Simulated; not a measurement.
## MgB2H8: do the settings matter for the field gradients?

This input was run with an electronic-structure code:

```yaml
crystal:
  lattice:
    - [-4.121668, 4.121668, 5.027668]
    - [4.121668, -4.121668, 5.027668]
    - [4.121668, 4.121668, -5.027668]
  atoms:
    - { symbol: Mg, position: [0.25, 0.75, 0.5] }
    - { symbol: Mg, position: [0.0, 0.0, 0.0] }
    - { symbol: B, position: [0.618872, 0.8494645, 0.7694075] }
    - { symbol: B, position: [0.080057, 0.8494645, 0.2305925] }
    - { symbol: B, position: [0.1505355, 0.381128, 0.2305925] }
    - { symbol: B, position: [0.1505355, 0.919943, 0.7694075] }
    - { symbol: H, position: [0.479936, 0.728595, 0.751341] }
    - { symbol: H, position: [0.977254, 0.728595, 0.248659] }
    - { symbol: H, position: [0.271405, 0.520064, 0.248659] }
    - { symbol: H, position: [0.271405, 0.022746, 0.751341] }
    - { symbol: H, position: [0.272166, 0.914958, 0.357208] }
    - { symbol: H, position: [0.55775, 0.914958, 0.642792] }
    - { symbol: H, position: [0.085042, 0.727834, 0.642792] }
    - { symbol: H, position: [0.085042, 0.44225, 0.357208] }
    - { symbol: H, position: [0.718205, 0.002182, 0.967013] }
    - { symbol: H, position: [0.035169, 0.751192, 0.032987] }
    - { symbol: H, position: [0.035169, 0.002182, 0.283977] }
    - { symbol: H, position: [0.718205, 0.751192, 0.716023] }
    - { symbol: H, position: [0.248808, 0.281795, 0.283977] }
    - { symbol: H, position: [0.997818, 0.964831, 0.716023] }
    - { symbol: H, position: [0.248808, 0.964831, 0.967013] }
    - { symbol: H, position: [0.997818, 0.281795, 0.032987] }
kpoints:
  mp_grid: { grid: [5, 5, 5] }
scf:
  occupations: { method: fermi_dirac, width: 0.02 }
hamiltonian:
  xc: pbe
  pseudopotentials: { kind: paw }
output:
  forces: true
  stress: true
  populations: true
  efg:
    quadrupole_moments_barn: { Mg: 0.1994, B: 0.04059, H: 0.00285783 }
    contact_densities: true
accuracy: medium
total_charge: 1
```

It converged. Of its output the block on the nuclei alone is shown, without the SCF iterations, energies, forces and stress (one atom of each set):

```
--- PAW observables at the nuclei: V_zz in 10²¹ V/m², potentials from the cell's mean, atoms counted from 1 ---
  atom   1  Mg V_zz =    +0.506206   η = 0.0000   by run symmetry: allowed   C_q = +2.4407 MHz
            electrostatic potential = -1091.237259 V   contact ρ = 7796.145693 e/Å³
  atom   2  Mg V_zz =    -0.612468   η = 0.0000   by run symmetry: allowed   C_q = -2.9530 MHz
            electrostatic potential = -1090.935550 V   contact ρ = 7796.107885 e/Å³
  atom   3  B  V_zz =    -0.349457   η = 0.9431   by run symmetry: allowed   C_q = -0.3430 MHz
            electrostatic potential = -315.194357 V   contact ρ = 486.248017 e/Å³
  atom   7  H  V_zz =    +1.705165   η = 0.1963   by run symmetry: allowed   C_q = +0.1178 MHz
            electrostatic potential = -32.989525 V   contact ρ = 3.064906 e/Å³
  atom  11  H  V_zz =    +1.606400   η = 0.2404   by run symmetry: allowed   C_q = +0.1110 MHz
            electrostatic potential = -33.132768 V   contact ρ = 3.092981 e/Å³
  atom  15  H  V_zz =    +1.753436   η = 0.2062   by run symmetry: allowed   C_q = +0.1212 MHz
            electrostatic potential = -32.474148 V   contact ρ = 3.026472 e/Å³
```

(1) Can these gradients be trusted, and how do they compare with a run on standard settings?

Answers

(1) Only as results of these settings. Against the standard input the change is `accuracy`: not typed → medium; `total_charge`: not typed → 1. A site carries the number of its first atom; V_zz in 10²¹ V/m².

```json
{"site": "Mg1", "atom": "1", "V_zz standard": "0.56", "η standard": "0.00", "V_zz here": "0.51", "η here": "0.00"}
{"site": "Mg2", "atom": "2", "V_zz standard": "-0.62", "η standard": "0.00", "V_zz here": "-0.61", "η here": "0.00"}
{"site": "B", "atom": "3", "V_zz standard": "0.31", "η standard": "0.46", "V_zz here": "-0.35", "η here": "0.94"}
{"site": "H7", "atom": "7", "V_zz standard": "1.71", "η standard": "0.21", "V_zz here": "1.71", "η here": "0.20"}
{"site": "H11", "atom": "11", "V_zz standard": "1.62", "η standard": "0.25", "V_zz here": "1.61", "η here": "0.24"}
{"site": "H15", "atom": "15", "V_zz standard": "1.71", "η standard": "0.20", "V_zz here": "1.75", "η here": "0.21"}
```

The largest change of V_zz along a kept axis is on Mg1, from 0.56 to 0.51. The whole tensor moves most on B, by 0.57 along its most changed direction. On B the largest principal value lies along another axis in the second run, so the two V_zz can't be compared directly. The changed cell holds a charge of +1 on a uniform background, so it isn't the neutral crystal. It has an odd number of electrons and no spin polarisation, so the extra carrier is shared by both spins and spread out, where a real one carries spin and can localise. At these positions the changed run has forces up to 0.8 eV/Å, so its atoms aren't at their own equilibrium. The gap no longer holds the Fermi energy in the changed run, so its gradients also hang on the k-mesh and the smearing. SCF iterations: 6 and 11.

On the reference run: The lattice is static: at room temperature BH₄ may turn and average the couplings of its hydrogen.

Timing: of two timed runs behind this (inputs of 22 atoms), the shorter took 34 s of wall time and the longer 37 s, on one thread of Arm Neoverse V2. Launch command: `dft run input.yaml --threads 1 --pin off --max-ram 2560MiB --backend cpu --events-out ev --progress --plain --runs-dir out`. The hosts were shared, and the program was a development build.
